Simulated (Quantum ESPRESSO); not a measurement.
**PbO (Litharge) under changes of volume**

One of the cells (19.940 Å³/atom); the others are scaled copies at fixed shape and fractional positions:

```xyz
4
Lattice="3.9900 0.0000 0.0000 0.0000 3.9900 0.0000 0.0000 0.0000 5.0100" Properties=species:S:1:pos:R:3 pbc="T T T"
Pb    1.9950    0.0000    3.8076
Pb    0.0000    1.9950    1.2024
O     1.9950    1.9950    0.0000
O     0.0000    0.0000    0.0000
```

```yaml
Program: Quantum ESPRESSO 7.5
Functional: PBEsol
Potentials_or_basis: PseudoDojo 0.4.1 SR PBEsol standard
Cutoff: 1143 eV
Density_cutoff: 4572 eV
k_mesh: 7 × 7 × 6
Occupations: fermi-dirac, width 0.05 eV
Spin: no spin polarisation
```

| volume (Å³/atom) | energy over the lowest point (meV/atom) | pressure (GPa) | gap on the mesh (eV) | largest force (eV/Å) |
| --- | --- | --- | --- | --- |
| 18.744 | 18.10 | 5.5 | 1.25 | 0.630 |
| 19.142 | 7.13 | 3.3 | 1.29 | 0.317 |
| 19.541 | ? | ? | ? | ? |
| 19.940 | 0.00 | -0.4 | 1.35 | 0.242 |
| 20.339 | 2.82 | -1.9 | 1.38 | 0.491 |
| 20.738 | 9.31 | -3.3 | 1.41 | 0.721 |
| 21.136 | 19.06 | -4.6 | 1.43 | 0.936 |

**Question.** What does the run at 19.541 Å³/atom give?

**Answer.** Energy over the lowest point 1.27 meV/atom; pressure 1.4 GPa; gap on the mesh 1.32 eV; largest force 0.026 eV/Å.

Worked out: A Birch-Murnaghan fit of order 3 (a polynomial in V^(-2/3)) to the other rows has its minimum at 19.86 Å³/atom with B0 = V·E''(V) = 84 GPa and B' = 4.6 at fixed shape and positions, which overstates the stiffness. It gives 1.27 meV/atom at 19.541 Å³/atom, against the run's 1.27, and -dE/dV = 1.4 GPa, against 1.4. A straight line through the other rows of the gap, of slope 1.5 eV per unit of ln V, gives 1.32 eV, against the run's 1.32.

Energies are extrapolated to zero smearing.

Caveats: spin-orbit coupling is left out, which as a rule narrows the gap of such compounds by several tenths of an eV; an odd mesh through Γ misses points on the zone boundary, where band edges often lie.

Run times: 7 timed runs behind this (PBEsol single point; inputs of 4 atoms) took 3 to 3.4 min of wall time each (median 3.3 min), on one thread of Arm Neoverse N1. Launch command: `OMP_NUM_THREADS=1 pw.x -in pw.in > pw.out`. The hosts were shared with other jobs.
